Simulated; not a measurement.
# LaOF (R-3m): exact exchange against the cheap answer

The task here is to estimate one member of a computed series from the others.

Computed with an electronic-structure code (DFT at several levels, plane waves, PAW, unless a step's input says otherwise).

1 further run of the same task is left out (set aside as unsound or not needed).

## The system as given

The structure is trigonal, space group R-3m (No. 166). Conventional cell: a = 4.048 Å, b = 4.048 Å, c = 20.273 Å, α = 90.00°, β = 90.00°, γ = 120.00°. La (site symmetry 3m) is surrounded by 4 O at 2.40 to 2.42 Å and 4 F at 2.58 to 2.62 Å. O (site symmetry 3m) has 4 La at 2.40 to 2.42 Å as nearest neighbours. F (site symmetry 3m) is surrounded by 4 La at 2.58 to 2.62 Å.

As a file:

```
La O F
1.0
     2.02387    1.16848    6.75750
    -2.02387    1.16848    6.75750
     0.00000   -2.33697    6.75750
La O F
2 2 2
Direct
  0.24152 0.24152 0.24152
  0.75848 0.75848 0.75848
  0.12311 0.12311 0.12311
  0.87689 0.87689 0.87689
  0.37098 0.37098 0.37098
  0.62902 0.62902 0.62902
```

An earlier run on this cell at PBE gave 1.52 GPa at 15.981 Å³/atom (8×8×8 mesh), gap on the mesh 4.33 eV.

The cell stays fixed from here on.

Levels to run, all on a 4×4×4 mesh: PBE; PBE0 form (fraction 1/ε∞); PBE0 form (fraction 0.1); B3LYP. Hardware: 8 threads of Arm Neoverse V1, shared host.

Set-up of the first run:

The input, input.yaml:

```yaml
crystal:
  lattice:
    - [2.0238728806, 1.1684835524, 6.7575044534]
    - [-2.0238728806, 1.1684835524, 6.7575044534]
    - [0.0, -2.3369671048, 6.7575044534]
  atoms:
    - { symbol: La, position: [0.2415203403, 0.2415203403, 0.2415203403] }
    - { symbol: La, position: [0.7584796597, 0.7584796597, 0.7584796597] }
    - { symbol: O, position: [0.1231081846, 0.1231081846, 0.1231081846] }
    - { symbol: O, position: [0.8768918154, 0.8768918154, 0.8768918154] }
    - { symbol: F, position: [0.3709821434, 0.3709821434, 0.3709821434] }
    - { symbol: F, position: [0.6290178566, 0.6290178566, 0.6290178566] }
basis:
  ecutwfc: 420
  ecutrho_ratio: 4
kpoints:
  mp_grid: { grid: [4, 4, 4] }
hamiltonian:
  xc: pbe
scf:
  occupations: { method: gaussian, width: 0.05 }
output:
  forces: true
  stress: true
  eigenvalues: true
  populations: true
  hubbard: { sites: [{ species: La, l: f }] }
  write_density: true
  write_potential: true
  elf: true
  volumetric_format: npy
```

Launch:

```
dft run input.yaml --threads 8 --pin off --max-ram 12288MiB --backend cpu --events-out ev --progress --plain --runs-dir out
```

Among the steps run: PBE; PBE0 form (fraction 1/ε∞); PBE0 form (fraction 0.1); B3LYP.

One table of the session follows, with a row left open; its other results are not shown here.

```
                    level  gap on the mesh (eV)  pressure (GPa)
                      PBE                  4.58             1.5
PBE0 form (fraction 1/ε∞)                  7.32            -0.9
 PBE0 form (fraction 0.1)                  5.62             0.6
                    B3LYP                     ?               ?
```

Estimate the missing values for B3LYP.

**Answer.** gap on the mesh (eV): 6.65; pressure (GPa): 3.1. In the column «gap on the mesh (eV)» it lies between PBE0 form (fraction 0.1) (5.62) and PBE0 form (fraction 1/ε∞) (7.32).

Against 4.58 eV at PBE, the runs with exact exchange give 5.62 (PBE0 form (fraction 0.1)) to 7.32 eV (PBE0 form (fraction 1/ε∞)). Gaps are over this coarse mesh alone, and total energies of different levels can't be compared. The program warned that the SCF threshold is loose for the stress of this hybrid run.

Limits of these values: Warnings in the runs' records: stress scf threshold loose, stress exchange threshold loose.

Run times: 5 timed runs behind this (inputs of 6 atoms) took 1.4 to 31 s of wall time each (median 14 s), on 8 threads of Arm Neoverse V1. Of these: PBE single point, 1.4 s; PBE fixed-volume relaxation, 9.7 s; B3LYP single point, 15 s. Each time covers all that its run computed. The machines were shared, and the program was a development build.
